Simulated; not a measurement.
PIr2: frozen-core PAW against all-electron methods

```
CELL_PARAMETERS angstrom
0.00000 2.76750 2.76750
2.76750 0.00000 2.76750
2.76750 2.76750 0.00000
ATOMIC_POSITIONS crystal
P 0.00000 0.00000 0.00000
Ir 0.25000 0.25000 0.25000
Ir 0.75000 0.75000 0.75000
```

Atom numbers follow the list: P1, Ir2, Ir3.

Conventional cell: a = 5.535 Å, b = 5.535 Å, c = 5.535 Å, α = 90.00°, β = 90.00°, γ = 90.00°. P (atom 1) has 8 Ir at 2.40 Å as nearest neighbours. Around Ir (atom 2) lie 4 P at 2.40 Å.

The cell comes from COD entry 1011371, which wasn't checked; take it as a given geometry.

Spin polarisation is left out, and whether a magnetic state lies lower isn't shown here.

No spin–orbit coupling, which matters for the heavy atoms here.

Levels of theory: DFT, PBE, PAW with the program's default frozen-core files, scalar-relativistic; DFT, PBE, all-electron LAPW, scalar-relativistic.

For PAW: a Γ-centred 11×11×11 k mesh, Fermi–Dirac smearing of 0.05 eV, cutoff 420 eV, no spin polarisation. LAPW targets a basis error of 1 meV/atom. The runs share mesh, smearing and spin set-up. Plane-wave (PAW) pressures include the program's estimate of the Pulay term.

Stress and pressure are positive in compression.

Levels count from the Fermi level.

PAW results:

| quantity | PAW |
| --- | --- |
| pressure (GPa) | 8.20 |
| highest filled level at U (eV) | -0.939 |
| lowest empty level at U (eV) | 1.819 |
| highest filled level at L (eV) | -2.573 |
| lowest empty level at L (eV) | 3.713 |
| highest filled level at X (eV) | -0.140 |
| lowest empty level at X (eV) | 1.422 |

What does all-electron LAPW give for the same quantities?


```
                      quantity    LAPW
                pressure (GPa)    8.25
highest filled level at U (eV)  -0.939
  lowest empty level at U (eV)   1.819
highest filled level at L (eV)  -2.572
  lowest empty level at L (eV)   3.713
highest filled level at X (eV)  -0.140
  lowest empty level at X (eV)   1.421
```

Of two timed runs behind this (inputs of 3 atoms), the shorter took 30 s of wall time and the longer 2.1 min, on one thread (processor not recorded). Launch command: `dft run input.yaml --threads 1 --pin off --max-ram 3072MiB --backend cpu --events-out ev --progress --plain --runs-dir out`. The program was a development build.
